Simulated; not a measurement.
HgS, 2 atoms in the cell. Symmetry: F-43m, No. 216, cubic system. The conventional cell has a = 5.852 Å, b = 5.852 Å, c = 5.852 Å, α = 90.00°, β = 90.00°, γ = 90.00°. Hg (site symmetry -43m) is surrounded by 4 S at 2.53 Å. S (site symmetry -43m) has 4 Hg at 2.53 Å as nearest neighbours. Measurements of this composition are mostly on another form, of space group No. 152.

* Program: an electronic-structure code
* Task: band structure
* Functional: RPBE
* Potentials or basis: built-in PAW
* Cutoff: 420 eV (not typed: the program's choice for these potentials)
* k mesh: 8 × 8 × 8
* Occupations: fermi-dirac, width 0.05 eV
* Spin: no spin polarisation
* Path: [["G", "X", "W", "K", "G", "L", "U", "W", "L", "K"], ["U", "X"]]
* Points for each segment of the path: 14

Potentials or basis: built-in PAW.

Command:

```console
$ dft run input.yaml --threads 2 --pin off --max-ram 5632MiB --backend cpu --events-out ev --progress --plain --runs-dir out
```

Hardware: 2 threads of Intel(R) Xeon(R) Processor @ 2.50GHz (Skylake/Cascade Lake), with other jobs on the host.

Q: How long does it take, and how much memory?

A: It took 6.7 s on 2 threads of Intel(R) Xeon(R) Processor @ 2.50GHz (Skylake/Cascade Lake) (shared host), peak memory 0.37 GiB. Counts: scf iterations 6, plane waves 941, k points 29, bands 19.
